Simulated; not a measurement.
## CuF2

Computed with an electronic-structure code (plane waves, PAW, 500 eV cutoff): r²SCAN, scalar-relativistic, collinear spin, 10×6×6 k-mesh, Gaussian smearing of 0.05 eV; PAW files: the program's generated set soft_2.

```cif
data_structure
_symmetry_space_group_name_H-M 'P 1'
_symmetry_Int_Tables_number 1
_cell_length_a 3.3438
_cell_length_b 4.5234
_cell_length_c 5.3015
_cell_angle_alpha 90.000
_cell_angle_beta 120.858
_cell_angle_gamma 90.000
_cell_volume 68.84
loop_
_atom_site_label
_atom_site_type_symbol
_atom_site_fract_x
_atom_site_fract_y
_atom_site_fract_z
_atom_site_occupancy
Cu1 Cu 0.00000 0.00000 0.00000 1
Cu2 Cu 0.00000 0.50000 0.50000 1
F1 F 0.24738 0.30121 0.29051 1
F2 F 0.75262 0.80121 0.20949 1
F3 F 0.75262 0.69879 0.70949 1
F4 F 0.24738 0.19879 0.79051 1
```

The chain of runs began from a cell as deposited in COD, expanded in volume.

Magnetic state: antiferromagnetic, site spin moments Cu 0.74, -0.74 μB.

The pressure at this geometry is 0.1 GPa.

Which orbitals make up the states within about 0.6 eV of each band edge?

Valence edge: Cu 3d 77 %, F 2p 21 %. Conduction edge: Cu 3d 75 %, F 2p 23 %. Shares are among the projected shells; the gap is 1.26 eV.

Density of states (tetrahedra, averaged over 0.3 eV; states/eV per cell of 6 atoms; energy in eV from the Fermi level):

```
E (eV)   DOS
 -7.60   3.0
 -7.30   4.4
 -7.00   5.3
 -6.70   2.6
 -6.40   6.4
 -6.10   6.5
 -5.80   6.7
 -5.50   7.1
 -5.20   8.2
 -4.90   6.8
 -4.60   5.3
 -4.30   4.1
 -4.00   8.2
 -3.70   5.1
 -3.40   0.3
 -3.10   0.7
 -2.80   6.8
 -2.50  14.1
 -2.20  10.9
 -1.90  10.8
 -1.60   8.3
 -1.30   1.8
 -1.00   3.7
 -0.70   3.0
 -0.40   0.0
 -0.10   0.0
  0.20   0.0
  0.50   0.0
  0.80   3.6
  1.10   3.0
  1.40   0.0
  1.70   0.0
  2.00   0.0
  2.30   0.0
  2.60   0.0
  2.90   0.0
  3.20   0.0
  3.50   0.0
  3.80   0.1
  4.10   0.2
  4.40   0.2
  4.70   0.3
  5.00   0.3
  5.30   0.4
  5.60   0.5
  5.90   0.5
```

Both edges belong to the same 3d shell, so the gap lies inside that shell, split by exchange and the crystal field.

Kohn–Sham gaps of semilocal functionals lie under measured ones, often by a third or more. The run wasn't fully tested for a lower electronic state. Site moments are of spin, integrated over atomic spheres.

Time and hardware: the run behind this (6 atoms in its input, 2 SCF iterations) took 1.9 min of wall time on 4 threads of Arm Neoverse V2, with a peak memory of 2.4 GiB. Launch command: `dft run input.yaml --threads 4 --pin off --max-ram 7168MiB --backend cpu --events-out ev --progress --plain --runs-dir out`. The host was shared with other jobs. The program was a development build.
